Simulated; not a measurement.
Crystal: Re.

```xyz
2
Lattice="2.7608 0.0000 0.0000 -1.3804 2.3909 0.0000 0.0000 0.0000 4.4582" Properties=species:S:1:pos:R:3 pbc="T T T"
Re    1.3804    0.7970    3.3436
Re    0.0000    1.5939    1.1145
```

Base run:

```yaml
Program: an electronic-structure code
Functional: RPBE
Potentials_or_basis: all-electron LAPW, scalar-relativistic
Cutoff: 281 eV (chosen from the basis error)
Basis_error_allowed: 0.001 eV/atom
k_mesh: 11 × 11 × 6
Occupations: fermi-dirac, width 0.05 eV
Spin: no spin polarisation
```

Its results: pressure 10.0 GPa.

Question: The run is repeated on the same cell with these changes: functional from RPBE to r2SCAN. What comes out?

Answer: Pressure -0.4 GPa.

Timing: of two timed runs behind this, the shorter took 37 s of wall time and the longer 42 s, on one thread of Arm Neoverse V1 or Arm Neoverse V2. Shared hosts; development build.
